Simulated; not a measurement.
All cells below were computed with PBE (plane-wave PAW, no spin polarisation, atoms fixed as given).

**Question.** Rank them by formation energy per atom at these unrelaxed geometries, against the elements' usual phases, most negative first.
A.
ZrSiS (420 eV, 9×9×4 mesh on the cell that ran, as a rule the primitive one, fermi-dirac 0.1 eV)
```
Si S Zr
1.0
     3.60712    0.00000    0.00000
     0.00000    3.60712    0.00000
     0.00000    0.00000    8.19984
Si S Zr
2 2 2
Direct
  0.00000 0.00000 0.00000
  0.50000 0.50000 0.00000
  0.00000 0.50000 0.62200
  0.50000 0.00000 0.37800
  0.00000 0.50000 0.27100
  0.50000 0.00000 0.72900
```
B.
ThS (420 eV, 10×10×10 mesh on the cell that ran, as a rule the primitive one, fermi-dirac 0.0239 eV)
```
S Th
1.0
     0.00000    2.87773    2.87773
     2.87773    0.00000    2.87773
     2.87773    2.87773    0.00000
S Th
1 1
Cartesian
  0.0000 0.0000 0.0000
  2.8777 2.8777 2.8777
```
C.
Rb2PdC2 (420 eV, 6×6×5 mesh on the cell that ran, as a rule the primitive one, fermi-dirac 0.1 eV)
Space group P-3m1 (No. 164). a = 5.397 Å, b = 5.397 Å, c = 5.327 Å, α = 90.00°, β = 90.00°, γ = 120.00°
```tsv
atom	site	symmetry	x	y	z
C	2c	3m.	0.0000	0.0000	0.3809
Rb	2d	3m.	0.6667	0.3333	0.2775
Pd	1a	-3m.	0.0000	0.0000	0.0000
```

**Answer.** B (-1.85 eV), A (-1.22 eV), C (0.03 eV).

Origins: ThS, a database entry at a rescaled volume; Rb2PdC2, a database entry at a rescaled volume; ZrSiS, a database entry at a rescaled volume. Caveats for one or more cells: many states at the Fermi level without spin polarisation, so a magnetic state may lie lower; the mesh misses a band edge that the path finds.

Timing: 3 timed runs behind this (inputs of 2 to 6 atoms) took 16 s to 2.1 min of wall time each, on one thread of Intel Xeon Platinum 8375C (Ice Lake), where recorded. Some hosts were shared with other jobs. The program was a development build.
